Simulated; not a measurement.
# TaS2 (P-3m1): notebook

One crystal, TaS2, is run at these levels: PBEsol+U, r2SCAN; tasks: band structure, projected density of states.

All numbers are computed with an electronic-structure code; they aren't measurements. Logs are shortened: lines on timing, memory, paths and dates and some standing lists are left out, and cuts for length are marked.

### 1 Starting point

The structure is trigonal, space group P-3m1 (No. 164). The conventional cell has a = 3.350 Å, b = 3.350 Å, c = 5.860 Å, α = 90.00°, β = 90.00°, γ = 120.00°. Ta (site symmetry -3m) has 6 S at 2.43 Å as nearest neighbours. S (site symmetry 3m) is surrounded by 3 Ta at 2.43 Å.

### 2 Band structure, PBEsol+U

Contents of run.py:

```python
import json

import ase.io
import numpy as np

import dft as az

atoms = ase.io.read("TaS2.cif")
atoms.info.pop("occupancy", None)

calculation = (
    az.Crystal.from_ase(atoms)
    .calculation()
    .kpoints(9, 9, 5)
    .functional("pbesol")
    .pseudopotentials(kind="paw")
    .hubbard(double_counting="fll")
    .hubbard("Ta", "d", u_eff=2.0)
    .scf(extra_bands=7)
    .mixing(algorithm="msr1", beta=0.1)
    .occupations(method="methfessel_paxton", width=0.1)
    .band_structure(path=(((0.0, 0.0, 0.0), (0.5, 0.0, 0.0), (0.3333333333, 0.3333333333, 0.0), (0.0, 0.0, 0.0),
        (0.0, 0.0, 0.5), (0.5, 0.0, 0.5), (0.3333333333, 0.3333333333, 0.5), (0.0, 0.0, 0.5)), ((0.5, 0.0, 0.5),
        (0.5, 0.0, 0.0)), ((0.3333333333, 0.3333333333, 0.0), (0.3333333333, 0.3333333333, 0.5))), intervals=14)
    .forces()
    .stress()
    .band_table(publish=True)
)
outcome = calculation.run(threads=2, events_out="events.jsonl")

report = outcome.report
for line in open("events.jsonl"):
    event = json.loads(line)
    if event["event"] == "scf_iter":
        d = event["data"]
        print(f"SCF {d['iter']:3d}  HF = {d['harris_foulkes_ev']:.6f} eV  dr2 = {d['dr2_ev']:.2e} eV")
    elif event["event"] in ("relax_step", "md_step"):
        d = event["data"]
        print(f"{event['event']} {d['step']:3d}  E = {d['lagrangian_ev']:.6f} eV")
np.set_printoptions(precision=5, suppress=True, linewidth=110)
print("converged:", report["converged"], "after", report["n_iterations"], "iterations")
print(f"free energy {report['free_energy_ev']:.6f} eV, Fermi level {report['fermi_energy_ev']:.4f} eV")
for key in ("band_edges_ev", "magnetization_mub", "site_moments_mub", "site_moments_nc_mub", "forces_ev_ang",
                "stress_gpa"):
    if report.get(key) is not None:
        print(key, np.array(report[key]), sep="\n")
```

Contents of TaS2.cif:

```cif
data_TaS2
_cell_length_a 3.35000000
_cell_length_b 3.35000000
_cell_length_c 5.86000000
_cell_angle_alpha 90.00000000
_cell_angle_beta 90.00000000
_cell_angle_gamma 120.00000000
_space_group_name_H-M_alt 'P-3m1'
_space_group_name_Hall '-P 3 2"'
_space_group_IT_number 164
loop_
_space_group_symop_operation_xyz
'x,y,z'
'-x,-y,-z'
'-y,x-y,z'
'y,-x+y,-z'
'-x+y,-x,z'
'x-y,x,-z'
'y,x,-z'
'-y,-x,z'
'x-y,-y,-z'
'-x+y,y,z'
'-x,-x+y,-z'
'x,x-y,z'
loop_
_atom_site_label
_atom_site_type_symbol
_atom_site_symmetry_multiplicity
_atom_site_Wyckoff_symbol
_atom_site_fract_x
_atom_site_fract_y
_atom_site_fract_z
_atom_site_occupancy
Ta1 Ta 1 a 0.0000000000 0.0000000000 0.0000000000 1
S1 S 2 d 0.6666666667 0.3333333333 0.7500000000 1
```

Potentials or basis: built-in PAW.

Run with:

```console
$ python run.py
```

The log of the run:

```text
DeckWarning: basis.ecutwfc = 420 eV, auto-derived from the records' recommended cutoffs: set by Ta (normal level)
PlacementWarning: RAYON_NUM_THREADS=2 ignored (pool sized by the plan → 2); use plan(threads=…)
SCF   1  HF = -11578.098059 eV  dr2 = 4.90e+00 eV
SCF   2  HF = -11577.962907 eV  dr2 = 4.16e+00 eV
SCF   3  HF = -11577.151579 eV  dr2 = 1.25e-01 eV
SCF   4  HF = -11577.137709 eV  dr2 = 3.78e-02 eV
SCF   5  HF = -11577.134414 eV  dr2 = 2.60e-03 eV
SCF   6  HF = -11577.135283 eV  dr2 = 1.85e-04 eV
SCF   7  HF = -11577.135318 eV  dr2 = 7.77e-06 eV
SCF   8  HF = -11577.135330 eV  dr2 = 8.40e-07 eV
SCF   9  HF = -11577.135331 eV  dr2 = 3.24e-07 eV
SCF  10  HF = -11577.135331 eV  dr2 = 1.44e-08 eV
converged: True after 10 iterations
free energy -11577.135331 eV, Fermi level 10.6867 eV
magnetization_mub
0.0
forces_ev_ang
[[-0.       0.      -0.     ]
 [-0.       0.      -1.05232]
 [ 0.      -0.       1.05232]]
stress_gpa
[[ 3.768  -0.      0.    ]
 [-0.      3.768   0.    ]
 [ 0.      0.      8.7151]]
```

bands.tsv:

```text
# k_distance	band_0	band_1	band_2	band_3	band_4	band_5	band_6	band_7	band_8	band_9	band_10	band_11	band_12	band_13	band_14	band_15	band_16	band_17	band_18	band_19
# fermi_ev = 10.686662
# lock_threshold_ev = 1e-6
# [0, 0, 0] at k_distance = 0.000000
# [0.5, 0, 0] at k_distance = 1.082865
# [0.3333333333, 0.3333333333, 0] at k_distance = 1.708058
# [0, 0, 0] at k_distance = 2.958443
# [0, 0, 0.5] at k_distance = 3.494551
# [0.5, 0, 0.5] at k_distance = 4.577416
# [0.3333333333, 0.3333333333, 0.5] at k_distance = 5.202609
# [0, 0, 0.5] at k_distance = 6.452994
# [0.5, 0, 0.5] at k_distance = 6.452994
# [0.5, 0, 0] at k_distance = 6.989102
# [0.3333333333, 0.3333333333, 0] at k_distance = 6.989102
# [0.3333333333, 0.3333333333, 0.5] at k_distance = 7.525210
# jumps = 99 114
# n_points = 129
# levels_relative_to = fermi_ev
# free_energy_ev = -11577.135331
# largest_residual_norms_ev = 6.421e-4 2.249e-4 2.459e-4 2.551e-4 5.285e-4 6.883e-4 1.598e-3 1.350e-3 1.680e-3 1.479e-3 1.426e-3 1.547e-3 8.470e-4 1.380e-3 1.392e-3 1.431e-3 1.622e-3 1.991e-3 2.190e-3 2.145e-3
0.000000	-68.930142	-35.425346	-35.400121	-35.400121	-15.231563	-13.107976	-7.041801	-4.288705	-4.288705	-1.384558	-0.834703	-0.834703	0.025390	0.025390	0.262431	4.051909	4.051909	4.985132	5.339752	8.740650
0.077348	-68.929995	-35.424589	-35.404011	-35.401002	-15.211058	-13.108449	-7.017858	-4.326665	-4.277827	-1.362123	-1.041713	-0.950685	0.087180	0.146645	0.312126	3.954039	4.045212	5.149550	5.426326	8.695582
0.154695	-68.929563	-35.422380	-35.415462	-35.403599	-15.150090	-13.109913	-6.946591	-4.430054	-4.246456	-1.494638	-1.309636	-1.192218	0.093472	0.402834	0.487834	3.780479	4.030914	5.510596	5.684420	8.583491
0.232043	-68.928851	-35.433974	-35.418718	-35.407778	-15.050317	-13.112434	-6.829795	-4.574200	-4.198425	-2.044181	-1.457041	-1.268304	0.031327	0.688684	0.697521	3.653128	4.023923	5.914962	6.103700	8.460513
0.309390	-68.927878	-35.458396	-35.413955	-35.413339	-14.914566	-13.115971	-6.670888	-4.732257	-4.140215	-2.636158	-1.708113	-1.279823	-0.067648	0.905202	0.964010	3.626211	4.042258	6.334827	6.574721	8.402623
0.386738	-68.926669	-35.487528	-35.419995	-35.408246	-14.746969	-13.120167	-6.475867	-4.881904	-4.080815	-3.239016	-1.928370	-1.375763	-0.188585	1.116487	1.211509	3.722353	4.100365	6.710989	6.984144	8.498658
[... 91 lines left out ...]
6.363681	-68.929647	-35.424513	-35.405277	-35.401290	-14.937983	-13.604670	-5.729308	-4.449223	-4.246333	-3.468794	-1.223388	-1.113967	0.104160	0.123926	1.324753	4.329283	4.445888	5.399246	6.957715	8.834291
6.452994	-68.929834	-35.425536	-35.400114	-35.400114	-14.965392	-13.609304	-5.757437	-4.260080	-4.260080	-3.658643	-0.972414	-0.972414	-0.003427	-0.003427	1.247138	4.473995	4.473995	5.239080	6.893788	8.940353

6.452994	-68.916189	-35.703469	-35.470279	-35.365312	-13.564635	-12.671375	-7.161052	-5.380539	-4.418430	-4.285114	-2.298580	-2.050864	-1.249287	2.476851	2.976977	4.206808	4.454586	5.116615	6.459837	6.786620
6.491287	-68.916191	-35.703472	-35.470280	-35.365315	-13.563623	-12.673038	-7.159667	-5.377613	-4.416323	-4.283629	-2.319471	-2.054304	-1.236876	2.476991	2.977034	4.202293	4.462096	5.130941	6.436444	6.830328
6.529581	-68.916191	-35.703473	-35.470280	-35.365312	-13.560617	-12.677954	-7.155634	-5.368642	-4.410229	-4.279225	-2.378610	-2.064458	-1.202922	2.477401	2.977216	4.190444	4.484388	5.171636	6.390442	6.937370
6.567874	-68.916194	-35.703474	-35.470282	-35.365311	-13.555711	-12.685931	-7.149315	-5.353093	-4.400827	-4.272069	-2.467818	-2.080833	-1.154909	2.478046	2.977492	4.175357	4.520706	5.232377	6.349600	7.080366
6.606168	-68.916186	-35.703470	-35.470275	-35.365294	-13.549065	-12.696640	-7.141253	-5.330186	-4.389195	-4.262424	-2.578177	-2.102624	-1.100519	2.478887	2.977872	4.161856	4.569874	5.304033	6.327106	7.247609
6.644461	-68.916185	-35.703469	-35.470276	-35.365286	-13.540908	-12.709641	-7.132114	-5.299068	-4.376784	-4.250676	-2.702067	-2.128793	-1.045629	2.479831	2.978296	4.153874	4.630120	5.375338	6.331561	7.433055
6.682755	-68.916187	-35.703472	-35.470276	-35.365281	-13.531539	-12.724383	-7.122593	-5.258969	-4.365375	-4.237309	-2.833285	-2.158068	-0.994050	2.480830	2.978724	4.154254	4.699247	5.434297	6.370787	7.632032
6.721048	-68.916184	-35.703475	-35.470277	-35.365268	-13.521332	-12.740213	-7.113334	-5.209384	-4.357079	-4.222913	-2.966492	-2.189027	-0.947996	2.481827	2.979134	4.164420	4.774508	5.471781	6.449358	7.839812
6.759341	-68.916180	-35.703477	-35.470269	-35.365257	-13.510740	-12.756397	-7.104858	-5.150271	-4.354352	-4.208156	-3.096710	-2.220143	-0.908565	2.482796	2.979496	4.184296	4.852728	5.485238	6.564994	8.050755
6.797635	-68.916180	-35.703478	-35.470270	-35.365252	-13.500284	-12.772137	-7.097532	-5.082197	-4.359949	-4.193793	-3.218823	-2.249892	-0.876108	2.483652	2.979769	4.212520	4.930075	5.478413	6.708619	8.257825
6.835928	-68.916182	-35.703482	-35.470275	-35.365248	-13.490541	-12.786597	-7.091555	-5.006563	-4.376651	-4.180601	-3.327502	-2.276750	-0.850483	2.484373	2.979965	4.246284	5.002387	5.458029	6.867136	8.452259
6.874222	-68.916182	-35.703485	-35.470276	-35.365242	-13.482115	-12.798945	-7.086989	-4.926001	-4.406408	-4.169347	-3.417447	-2.299319	-0.831294	2.484954	2.980095	4.281438	5.065199	5.431337	7.024832	8.622593
6.912515	-68.916182	-35.703487	-35.470271	-35.365241	-13.475585	-12.808414	-7.083806	-4.845440	-4.448352	-4.160731	-3.484202	-2.316389	-0.818046	2.485379	2.980163	4.312739	5.114085	5.405346	7.162798	8.710126
6.950808	-68.916183	-35.703488	-35.470272	-35.365238	-13.471444	-12.814376	-7.081938	-4.775761	-4.494206	-4.155316	-3.524964	-2.327030	-0.810307	2.485636	2.980201	4.334586	5.145217	5.386447	7.259185	8.660458
6.989102	-68.916187	-35.703492	-35.470274	-35.365241	-13.470024	-12.816414	-7.081324	-4.743908	-4.518057	-4.153468	-3.538622	-2.330648	-0.807766	2.485714	2.980195	4.342456	5.155912	5.379491	7.294117	8.643483

6.989102	-68.915680	-35.609687	-35.609687	-35.357957	-12.979623	-12.979623	-5.902860	-5.578185	-5.578185	-3.844067	-3.844067	-3.269922	1.161769	2.138624	2.138624	4.074414	4.074414	5.573732	9.341452	9.341452
7.027395	-68.915679	-35.609684	-35.609684	-35.357956	-12.979694	-12.979694	-5.899571	-5.579280	-5.579280	-3.840831	-3.840831	-3.277050	1.163115	2.127520	2.127520	4.087402	4.087402	5.587150	9.324607	9.324607
7.065689	-68.915679	-35.609684	-35.609684	-35.357958	-12.979905	-12.979905	-5.889788	-5.582493	-5.582493	-3.831291	-3.831291	-3.298109	1.167073	2.095421	2.095421	4.125154	4.125154	5.627108	9.275190	9.275190
7.103982	-68.915679	-35.609683	-35.609683	-35.357961	-12.980244	-12.980244	-5.873762	-5.587613	-5.587613	-3.815922	-3.815922	-3.332149	1.173341	2.045616	2.045616	4.184359	4.184359	5.692891	9.196473	9.196473
7.142276	-68.915678	-35.609678	-35.609678	-35.357964	-12.980695	-12.980695	-5.851922	-5.594313	-5.594313	-3.795490	-3.795490	-3.377649	1.181478	1.982558	1.982558	4.260508	4.260508	5.783318	9.093693	9.093693
7.180569	-68.915681	-35.609677	-35.609677	-35.357977	-12.981235	-12.981235	-5.824897	-5.602187	-5.602187	-3.771010	-3.771010	-3.432603	1.190936	1.910963	1.910963	4.348720	4.348720	5.896667	8.973294	8.973294
7.218862	-68.915678	-35.609672	-35.609672	-35.357983	-12.981836	-12.981836	-5.793538	-5.610777	-5.610777	-3.743679	-3.743679	-3.494584	1.201149	1.835299	1.835299	4.444307	4.444307	6.030983	8.842368	8.842368
7.257156	-68.915680	-35.609673	-35.609673	-35.357995	-12.982470	-12.982470	-5.758960	-5.619625	-5.619625	-3.714844	-3.714844	-3.560854	1.211520	1.759486	1.759486	4.542813	4.542813	6.183731	8.707658	8.707658
7.295449	-68.915682	-35.609671	-35.609671	-35.358004	-12.983104	-12.983104	-5.722562	-5.628277	-5.628277	-3.685925	-3.685925	-3.628404	1.221545	1.686956	1.686956	4.640107	4.640107	6.352065	8.575518	8.575518
7.333743	-68.915679	-35.609668	-35.609668	-35.358004	-12.983705	-12.983705	-5.686059	-5.636324	-5.636324	-3.694008	-3.658360	-3.658360	1.230785	1.620614	1.620614	4.732174	4.732174	6.532541	8.451704	8.451704
7.372036	-68.915676	-35.609664	-35.609664	-35.358005	-12.984244	-12.984244	-5.651472	-5.643406	-5.643406	-3.754320	-3.633536	-3.633536	1.238825	1.562902	1.562902	4.815055	4.815055	6.720840	8.341434	8.341434
7.410330	-68.915675	-35.609662	-35.609662	-35.358008	-12.984694	-12.984694	-5.649225	-5.649225	-5.621058	-3.805950	-3.612733	-3.612733	1.245389	1.515854	1.515854	4.884872	4.884872	6.910820	8.249523	8.249523
7.448623	-68.915678	-35.609661	-35.609661	-35.358016	-12.985033	-12.985033	-5.653549	-5.653549	-5.597136	-3.845682	-3.597030	-3.597030	1.250209	1.481067	1.481067	4.937957	4.937957	7.091889	8.180236	8.180236
7.486916	-68.915678	-35.609661	-35.609661	-35.358018	-12.985244	-12.985244	-5.656210	-5.656210	-5.581788	-3.870776	-3.587259	-3.587259	1.253170	1.459718	1.459718	4.971231	4.971231	7.240532	8.057284	8.137102
7.525210	-68.915680	-35.609661	-35.609661	-35.358022	-12.985315	-12.985315	-5.657108	-5.657108	-5.576493	-3.879366	-3.583942	-3.583942	1.254159	1.452519	1.452519	4.982575	4.982575	7.304472	7.995230	8.122445
```

occupation_matrices:

```text
# The occupation matrices of the corrected shells as a run of the program 0.0.0 ended. An entry of
# hamiltonian.hubbard.sites starts from them by `starting_ns: <path of this file>`, where that key's refused
# combinations let it.
# Free energy -11577.135331 eV.
# projection_atom_Ta: [Kr 4d10 4f14] 5s2 5p6 5d3 6s2
# projection_atom_S: [Ne] 3s2 3p4
format: dft-occupation-matrices/1
state: converged
spin: unpolarized
projectors: all-electron-ortho-atomic
projection_frame: null
lattice: # Å
  - [3.35, 0.0, 0.0]
  - [-1.6749999999999994, 2.9011851026778697, 0.0]
  - [0.0, 0.0, 5.86]
atoms: # fractions of the lattice vectors
  - {symbol: Ta, position: [0.0, 0.0, 0.0]}
  - {symbol: S, position: [0.6666666666666667, 0.33333333333333337, 0.75]}
  - {symbol: S, position: [0.33333333333333337, 0.6666666666666667, 0.25]}
sites: # a site counts the atoms from 0
  - {site: 0, l: d, shell: 5, starting_ns: [{spin: up, occupation_matrix: site0_d}]} # 3.859 electrons, filled orbitals 0
occupation_matrices: # on the real harmonics m = 0, +1, -1, ... of the Cartesian axes; of spinors up first
  site0_d:
    matrix:
      - [0.3623557538093473, 8.673617379884035e-19, -8.239936510889834e-18, 4.85722573273506e-17, 1.214306433183765e-17]
      - [1.734723475976807e-18, 0.41716884639006263, 3.903127820947816e-18, 1.1275702593849246e-17, 0.01637989252762851]
      - [-5.204170427930421e-18, 1.1492543028346347e-17, 0.41716884639006274, 0.01637989252762852, -5.204170427930421e-18]
      - [5.898059818321144e-17, 1.0408340855860843e-17, 0.016379892527628524, 0.3663665956737876, -2.42861286636753e-17]
      - [1.214306433183765e-17, 0.016379892527628507, -6.071532165918825e-18, -2.7755575615628914e-17, 0.3663665956737875]
```

It took 8.5 s on 2 threads of Arm Neoverse N1, shared host; peak memory 0.5 GiB.

Results:

```yaml
Free_energy: -11577.1353 eV
Pressure: 5.4 GPa
Largest_force: 1.052 eV/Å
Band_gap_on_the_k_mesh: none (metal or under the smearing width)
```

Forces in eV/Å, atoms in the order of the input:
```
Ta   0.000  0.000  0.000
S    0.000  0.000 -1.052
S    0.000  0.000  1.052
```

Levels at the corners of the path, in eV from the Fermi level:
```csv
point,band 9,band 10,band 11,band 12,band 13,band 14,band 15,band 16
Γ,-4.29,-1.38,-0.83,-0.83,0.03,0.03,0.26,4.05
M,-4.52,-4.15,-3.54,-2.33,-0.81,2.49,2.98,4.34
K,-5.58,-3.84,-3.84,-3.27,1.16,2.14,2.14,4.07
Γ,-4.29,-1.38,-0.83,-0.83,0.03,0.03,0.26,4.05
A,-4.26,-3.66,-0.97,-0.97,0.00,0.00,1.25,4.47
L,-4.42,-4.29,-2.30,-2.05,-1.25,2.48,2.98,4.21
H,-5.58,-3.88,-3.58,-3.58,1.25,1.45,1.45,4.98
A,-4.26,-3.66,-0.97,-0.97,0.00,0.00,1.25,4.47
L,-4.42,-4.29,-2.30,-2.05,-1.25,2.48,2.98,4.21
M,-4.52,-4.15,-3.54,-2.33,-0.81,2.49,2.98,4.34
K,-5.58,-3.84,-3.84,-3.27,1.16,2.14,2.14,4.07
H,-5.58,-3.88,-3.58,-3.58,1.25,1.45,1.45,4.98
```

Eigenvalues of the final occupation matrices:
```
  site  spin  trace               eigenvalues
site 1     1   1.93  0.36 0.36 0.36 0.42 0.42
```

Caveat: spin-orbit coupling is left out, which moves the levels of the heavy elements; this functional lacks dispersion, which binds the layers, so the pressure and a relaxed spacing across them are unreliable; U without spin polarisation on a metal has little footing; forces of over 1 eV/Å show positions far from the minimum, so gaps and moduli don't describe the material at rest.

(Part 1 of 2 ends here.)
